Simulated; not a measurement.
MnPt3: how the energy converges with the cutoff

MnPt3, P1, a = 3.876 Å, b = 3.848 Å, c = 3.920 Å, α, β, γ = 89.8°, 89.6°, 91.2°. The program: PBEsol, PAW, cutoff varied, Γ-centred 8×8×8 mesh on 4 atoms, Gaussian smearing 0.10 eV; collinear spin, largest moment 3.6 μB. Single points at one geometry with displaced atoms, the cutoff alone changed; ΔE is the energy at zero smearing over the run at 420 eV. The runs up to 350 eV lie under the cutoff recommended for these PAW datasets.

```tsv
cutoff (eV)	ΔE (meV/atom)
200	10353.71
250	1458.54
300	?
350	7.99
```

Assume ΔE falls exponentially with the cutoff, fit y = ln ΔE against x, the cutoff in eV, to the other rows, and predict the missing value.

y = 9.245, 7.285, 2.078. Means x = 266.7, y = 6.2027; Σ(Δx)² = 11667, ΣΔxΔy = -564.6; the slope is their ratio. y = 19.11 − 0.04839 x, a factor of ten per 48 eV. At 300 eV this gives ΔE = 98.79 meV/atom. The run gave 143.96, a ratio of 0.69. Between neighbouring rows the decay runs from a factor of ten per 40 eV to one per 59 eV, so one exponential is only a rough guide.

Cost: 5 runs of about 21 core-minutes in all, on Intel Xeon Processor @ 2.50GHz (Skylake/Cascade Lake) (shared hosts).